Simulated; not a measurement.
Input and command of a calculation (plane waves; scalar-relativistic PAW potentials unless the input names others):

```yaml
crystal:
  lattice:
    - [4.0119856, -2.31585272, -0.02492385]
    - [4.0119856, 2.31585272, -0.02492385]
    - [-2.64490156, 0.0, 5.69001923]
  atoms:
    - { symbol: C, position: [0.8334939402, 0.8334939402, 0.0005487479] }
    - { symbol: C, position: [0.1665060598, 0.1665060598, 0.9994512521] }
basis:
  ecutwfc: 420
kpoints:
  mp_grid: { grid: [14, 14, 8] }
hamiltonian:
  xc: pbe
  dispersion: d3bj
scf:
  occupations: { method: gaussian, width: 0.02 }
  max_iter: 60
output:
  forces: true
  eigenvalues: true
  stress: true
```

```bash
dft run input.yaml --threads 1 --pin off --max-ram 2560MiB --backend cpu --events-out ev --progress --plain --runs-dir out
```

Abridged log:
```
Pseudopotentials: kind: paw
Pseudopotential: C, paw, valence charge 4, recommended cutoff 420 eV (normal)
Functional definition: PBE
Crystal: 2 atoms, lattice volume = 105.429 Å³
Basis set: ecut = 420 eV, 2065 PW (Γ), exchange–correlation on 64×64×90 points (8 copies of the dense FFT grid, shifted against one another)
Bands: 8, of which v1, the nominal top of the filled ones, is band 4 counted from 1 (3 counted from 0)
Symmetry: 4 space group operations
Space group: C2/m (ITA 12), of the structure as read, at distance tolerance 4.7e-5 Å
k-points: 429 of 1568
Initial density: superposition of atomic densities (neutral atoms: chi_scale 0, normalization atom), corrected by the library's trained network
Initial wavefunctions: pseudopotential atomic-orbital guess
Functional: x = pbe(κ = 0.804, μ = 0.21951497), c = pbe(β = 0.06672455)
SCF iter   1: F=—  HF=-488.069495 eV  |F-HF|=—  |Δ(HF+E_count)|=         —  Δρ=3.39e-3  dr2=6.20e-3  ethr=1.77e-3  ⟨swp⟩=5.1  Hψ=22206  notcnv=0
SCF iter   2: F=—  HF=-488.072314 eV  |F-HF|=—  |Δ(HF+E_count)|=   2.82e-3  Δρ=1.73e-3  dr2=1.52e-3  ethr=7.75e-5  ⟨swp⟩=2.8  Hψ=9130  notcnv=0
SCF iter   3: F=—  HF=-488.072165 eV  |F-HF|=—  |Δ(HF+E_count)|=   1.50e-4  Δρ=1.90e-4  dr2=7.25e-5  ethr=1.90e-5  ⟨swp⟩=1.0  Hψ=3332  notcnv=0  defer=100
SCF iter   4: F=—  HF=-488.072168 eV  |F-HF|=—  |Δ(HF+E_count)|=   2.64e-6  Δρ=9.52e-5  dr2=1.21e-5  ethr=9.06e-7  ⟨swp⟩=2.5  Hψ=4831  notcnv=0  defer=100
SCF iter   5: F=—  HF=-488.072165 eV  |F-HF|=—  |Δ(HF+E_count)|=   2.79e-6  Δρ=5.69e-5  dr2=3.38e-6  ethr=1.52e-7  ⟨swp⟩=2.5  Hψ=5190  notcnv=0  defer=100
SCF iter   6: F=-488.072164 eV  HF=-488.072164 eV  |F-HF|=2.53e-8  |Δ(HF+E_count)|=   7.69e-7  Δρ=8.49e-6  dr2=5.45e-8  ethr=1.25e-9  ⟨swp⟩=2.9  Hψ=13325  notcnv=0
SCF 1 converged in 6 iterations: F = -488.072164 eV  dr2 = 5.45e-8
SCF converged after 6 iterations
Free energy (F): -488.072164 eV
Harris-Foulkes:  -488.072164 eV  (|F-HF|=2.53e-8)
Internal energy: -488.070509 eV  (E = F + TS)
E sigma→0 (E₀):  -488.071336 eV
Entropy (-TS):   -0.001655 eV (-0.828 meV/atom)
Fermi energy:    -3.806181 eV
  E_disp       = -0.093421  (pairwise vdW)
--- Forces (eV/Å), atoms counted from 1 ---
  atom   1  C     -0.00336770     0.00000000     0.00848911
  atom   2  C      0.00336770     0.00000000    -0.00848911
--- Stress (GPa, compression-positive) ---
      -10.785924       0.000000       0.066231
        0.000000     -10.807883       0.000000
        0.066232       0.000000      -0.128438
  P = ⅓ Tr σ = -7.2407 GPa (-72.407 kbar)
```

Question: The run was meant for a cell not far from equilibrium. What is wrong with this input?

Answer: The fault is a lattice typed in bohr (lattice vectors times 1.890). Setting it back cures it. The run converged all the same, with an energy at zero smearing 7.0 eV/atom above the reference's, pressure -7.24 GPa, largest force 0.009 eV/Å, no gap on the mesh, so convergence alone doesn't show that an input is right. A reference run of the cell with lattice vectors 2.1231 -1.2255 -0.0132; 2.1231 1.2255 -0.0132; -1.3996 0.0000 3.0110 Å and the atoms in their places converged, and the end of its own relaxation has pressure 8.03 GPa, largest force 0.003 eV/Å, gap on the mesh 0.17 eV (its cell was held, or driven to that pressure on purpose).

The run took 16 s on 1 thread of Arm Neoverse V2, on a shared host, peak memory 0.62 GiB.